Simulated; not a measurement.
Crystal: YN.

```xyz
2
Lattice="0.0000 2.6480 2.6480 2.6480 0.0000 2.6480 2.6480 2.6480 0.0000" Properties=species:S:1:pos:R:3 pbc="T T T"
Y     0.0000    0.0000    0.0000
N     1.3240    1.3240    1.3240
```

The cell comes from a database or a generator and needn't be the stable form of this composition.

Base run:

| Item | Value |
| --- | --- |
| Program | unnamed code |
| Functional | HSE06 form with a typed share of exact exchange |
| Potentials or basis | built-in PAW |
| Cutoff | 420 eV (not typed: the program's choice for these potentials) |
| k mesh | 5 × 5 × 5 |
| Occupations | fermi-dirac, width 0.05 eV |
| Spin | no spin polarisation |

Its results: band gap on the k mesh 2.43 eV, indirect (least direct gap 2.69 eV); pressure -1.4 GPa.

The run is repeated on the same cell with these changes: share of exact exchange from 0.05 to 0.3. What comes out?

Band gap on the k mesh 3.47 eV, indirect (least direct gap 3.80 eV); pressure -3.1 GPa.

Caveats: odd divisions of the mesh miss points on the zone boundary, where band edges often lie, so the gap on the mesh can be too wide; the PAW data sets come from PBE, with cores solved anew for the run's functional, which leaves a small shift of forces and pressure; the thresholds are loose for stress.

A k mesh can miss the band edges.

Timing: of two timed runs behind this (inputs of 2 atoms), the shorter took 16 s of wall time and the longer 17 s, on 2 threads of Intel Xeon at 2.7 GHz. Launch command: `dft run input.yaml --threads 2 --pin off --max-ram 5632MiB --backend cpu --events-out ev --progress --plain --runs-dir out`. The hosts were shared with other jobs. The program was a development build.
